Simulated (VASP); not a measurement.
HfH2 under changes of volume

One of the cells (8.968 Å³/atom); the others are scaled copies at fixed shape and fractional positions:

```
Hf H
1.0
    -1.75052    1.75052    2.19494
     1.75052   -1.75052    2.19494
     1.75052    1.75052   -2.19494
Hf H
1 2
Direct
  0.00000 0.00000 0.00000
  0.25000 0.75000 0.50000
  0.75000 0.25000 0.50000
```

* Program: VASP 6.6.1
* Functional: PBE
* Potentials or basis: VASP PAW PBE potentials, release 64 (Hf_pv, H)
* Cutoff: 520 eV
* k mesh: 11 × 11 × 11
* Occupations: fermi-dirac, width 0.05 eV
* Spin: no spin polarisation

```tsv
volume (Å³/atom)	energy over the lowest point (meV/atom)	pressure (GPa)
8.265	?	?
8.440	3.92	5.1
8.616	0.00	1.7
8.968	2.32	-4.0
9.144	7.93	-6.5
9.320	16.14	-8.7
```

Problem. What does the run at 8.265 Å³/atom give?

Solution. Energy over the lowest point 11.71 meV/atom; pressure 8.8 GPa.

Worked out: A Birch-Murnaghan fit of order 3 (a polynomial in V^(-2/3)) to the other rows has its minimum at 8.73 Å³/atom with B0 = V·E''(V) = 148 GPa and B' = 3.9 at fixed shape and positions, which overstates the stiffness. It gives 11.65 meV/atom at 8.265 Å³/atom, against the run's 11.71, and -dE/dV = 8.9 GPa, against 8.8.

Energies are extrapolated to zero smearing.

Cost: 6 timed runs behind this (PBE equation of state; inputs of 3 atoms) took 55 s to 1.7 min of wall time each (median 72 s), on one MPI rank of AMD EPYC 7R43 (Zen 3). Launch command: `mpirun -np 1 vasp_std > vasp.out`. The hosts were shared with other jobs.
